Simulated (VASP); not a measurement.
Runs of VASP 6.6.1 on LaS. It takes space group Fm-3m (No. 225, cubic). Conventional cell: a = 5.804 Å, b = 5.804 Å, c = 5.804 Å, α = 90.00°, β = 90.00°, γ = 90.00°. Around La (site symmetry m-3m) lie 6 S at 2.90 Å. S (site symmetry m-3m) is surrounded by 6 La at 2.90 Å. The cell is a database's computed one.

| level | potentials or basis | k mesh | cutoff (eV) | smearing | gap on the mesh (eV) | pressure (GPa) |
| --- | --- | --- | --- | --- | --- | --- |
| PBEsol | VASP PAW PBE potentials, release 64 (La, S) | 12 × 12 × 12 | 520 | gaussian 0.5 eV | none | (a) |
| PBEsol | VASP PAW PBE potentials, release 64 (La, S) | 20 × 20 × 20 | 520 | gaussian 0.1 eV | none | 0.0 |
| r2SCAN | VASP PAW PBE potentials, release 64 (La, S) | 12 × 12 × 12 | 520 | gaussian 0.1 eV | none | 3.7 |
| PBEsol | VASP PAW PBE potentials, release 64 (La, S_h) | 12 × 12 × 12 | 900 | gaussian 0.1 eV | none | 0.0 |
| PBEsol | VASP PAW PBE potentials, release 64 (La, S) | 12 × 12 × 12 | 700 | gaussian 0.1 eV | none | 0.0 |

Alike in all rows: task single point; no spin polarisation; cell as given.

Task: Fill in the values left out.

Result: (a) 0.2.

Caveats: the PAW data sets were made with another functional, which shifts forces and pressure a little.

A k mesh can miss the band edges, and the runs leave out spin-orbit coupling on La.

A gap of «none» marks a metal or a gap under the smearing width.

Wall times with 2 atoms in the input: PBEsol single point (4 runs), 39 s to 1.8 min each; r2SCAN single point, 5.6 min. They ran on one MPI rank of Intel Xeon Platinum 8559C (Emerald Rapids). Launch command: `mpirun -np 1 vasp_std > vasp.out`. The times give a sense of scale, and aren't a controlled comparison. The hosts were shared, so the times are rough.
